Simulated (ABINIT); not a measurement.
Input of an ABINIT 10.8.3 (patched build) run:

run.abi

```
pp_dirpath "./"
pseudos "In.GGA_PBE-JTH.xml, P.GGA_PBE-JTH.xml"

acell 7.8765875919 7.8765875918 12.9257079275
rprim
     1.0000000000     0.0000000000     0.0000000000
    -0.5000000000     0.8660254038     0.0000000000
     0.0000000000     0.0000000000     1.0000000000
ntypat 2
znucl 49 15
natom 4
typat 1 1 2 2
xred
     0.3333333333     0.6666666667     0.0001962500
     0.6666666667     0.3333333333     0.5001962500
     0.3333333333     0.6666666667     0.3748047500
     0.6666666667     0.3333333333     0.8748047500

ecut 544.227725 eV
pawecutdg 40.0

kptopt 1
ngkpt 6 6 3
nshiftk 1
shiftk 0.0 0.0 0.0

ixc -116133

nband 22
occopt 3
tsmear 0.00183747

nstep 100
tolvrs 1.0e-9

iomode 3
prtwf 0
prtden 0
prteig 0
prtebands 0
```

Potentials or basis: JTH PAW PBE v2.0.

Run with:

```bash
$ abinit run.abi > log 2>&1
```

Task: Predict the band gap on the k mesh.

Result: 0.54 eV, direct.

Caveat: spin-orbit coupling is left out, which moves the levels of the heavy elements. PBEsol gaps usually lie below the measured ones, often by a third to a half.

Run time: the PBEsol single point behind this (4 atoms in its input) needed 42 s of wall time on one thread of Arm Neoverse V1. The host was shared, so the time is rough.
